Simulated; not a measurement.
The cell is an 8-atom cell of RbSbO2 (C2/c) from a materials database; cell and atoms were relaxed with r2SCAN. Space group C2/c (No. 15), monoclinic; a = 7.997 Å, b = 9.031 Å, c = 5.593 Å, β = 123.3° in the conventional setting, 21.10 Å³ an atom. Around Rb lie 6 O at 2.82–3.20 Å; around Sb lie 4 O at 1.97–2.18 Å; around O lie 2 Sb at 1.97–2.18 Å and 3 Rb at 2.82–3.20 Å.

```
Rb Sb O
1.0
     3.99835   -4.51533   -0.00530
     3.99835    4.51533   -0.00530
    -3.06577    0.00000    4.67831
Rb Sb O
2 2 4
Direct
  0.64174 0.35826 0.75000
  0.35826 0.64174 0.25000
  0.91085 0.08915 0.25000
  0.08915 0.91085 0.75000
  0.77727 0.87146 0.79006
  0.12854 0.22273 0.70994
  0.87146 0.77727 0.29006
  0.22273 0.12854 0.20994
```

The questions ask for values computed with an electronic-structure code on this geometry. The values are computed, non-magnetic, and not measurements.

Given (6×6×6 mesh): r2SCAN gives an indirect gap of 2.56 eV, from Γ–Y (0.75 of the way from Γ) to Y; the least direct gap is 2.57 eV at Y. Least and direct gap differ so little that the kind isn't settled.

Q: How does the gap change from r2SCAN to PBE+SOC (6×6×6)?

A: PBE+SOC gives an indirect gap of 2.256 eV, from Γ–Y (0.75 of the way from Γ) to Y; the least direct gap is 2.264 eV at Y. Least and direct gap differ so little that the kind isn't settled. The gap differs by -0.30 eV from r2SCAN's.

Q: How does the gap change from r2SCAN to HSE06 (4×4×4)?

A: The HSE06 gap is indirect, 3.22 eV (Γ–Y (0.75 of the way from Γ) to Y), below the direct gap of 3.23 eV at Y. Least and direct gap differ so little that the kind isn't settled. The gap differs by +0.66 eV from r2SCAN's.

Q: What does PBE0 give for the gap (4×4×4 mesh)?

A: The PBE0 gap is indirect, 3.94 eV (Γ–Y (0.75 of the way from Γ) to Y), below the direct gap of 3.95 eV at Y. Least and direct gap differ so little that the kind isn't settled. The gap differs by +1.38 eV from r2SCAN's.

Q: Roughly how does the cost of the HSE06 run (4×4×4) compare with r2SCAN's (6×6×6)?

A: About 9 times as much (10 core-minutes against 70 core-seconds, on 4 threads of Arm Neoverse V2, on a shared host).

Only the levels marked +SOC include spin-orbit coupling.

Where an edge lies off the special points, it is a point of the mesh or the k point where a search put PBE's edge or least direct gap, reused for the other functionals, whose own edges may lie a little apart.

The meshes of the hybrids are coarse, so their gaps aren't converged to the digits shown.

PBE's own run along the path (2.26 eV) came before the search for the edges and missed one, so it isn't listed.
